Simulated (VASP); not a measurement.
Runs of VASP 6.6.1 on ScAs. It takes space group Fm-3m (No. 225, cubic). The conventional cell has a = 5.464 Å, b = 5.464 Å, c = 5.464 Å, α = 90.00°, β = 90.00°, γ = 90.00°. Sc (site symmetry m-3m) has 6 As at 2.73 Å as nearest neighbours. As (site symmetry m-3m) is surrounded by 6 Sc at 2.73 Å. 

| task | level | potentials or basis | cell | cutoff (eV) | gap on the mesh (eV) | pressure (GPa) | relaxed volume (Å³/atom) |
| --- | --- | --- | --- | --- | --- | --- | --- |
| relaxation of cell and atoms | LDA | VASP PAW LDA potentials, release 64 (Sc_sv, As) | relaxed | 600 | none | 0.0 | (a) |
| relaxation of cell and atoms | r2SCAN+D4 | VASP PAW PBE potentials, release 64 (Sc_sv, As) | relaxed | 600 | none | 0.0 | - |
| single point | RPBE | VASP PAW PBE potentials, release 64 (Sc_sv, As) | Fm-3m, 21.22 Å³/atom | 520 | none | 0.3 | - |
| relaxation of cell and atoms | RPBE | VASP PAW PBE potentials, release 64 (Sc_sv, As) | relaxed | 600 | none | 0.0 | 21.28 |
| single point | r2SCAN+D4 | VASP PAW PBE potentials, release 64 (Sc_sv, As) | Fm-3m, 20.3 Å³/atom | 520 | none | 0.4 | - |
| single point | LDA | VASP PAW LDA potentials, release 64 (Sc_sv, As) | Fm-3m, 19.19 Å³/atom | 520 | none | 0.3 | - |

Alike in all rows: no spin polarisation; k mesh 7 × 7 × 7; smearing gaussian 0.05 eV.

Problem. Fill in the values left out.

Solution. (a) 19.29.

Caveats: the PAW data sets were made with another functional, which shifts forces and pressure a little (some runs); pairwise dispersion overbinds metals, which lowers pressure and volume (some runs); the relaxation stopped at its first step, so nothing moved (some runs).

A k mesh can miss the band edges, and the runs leave out spin-orbit coupling on As.

A gap of «none» marks a metal or a gap under the smearing width.

Wall time of the runs with 2 atoms in the input: LDA single point, 13 s; LDA cell relaxation, 28 s; RPBE single point, 34 s; RPBE cell relaxation, 39 s; r2SCAN+D4 cell relaxation, 57 s; r2SCAN+D4 single point, 84 s. They ran on one MPI rank of Intel Xeon Platinum 8259CL (Skylake/Cascade Lake). Launch command: `mpirun -np 1 vasp_std > vasp.out`. Each time covers all that its run computed. The hosts were shared, so the times are rough.
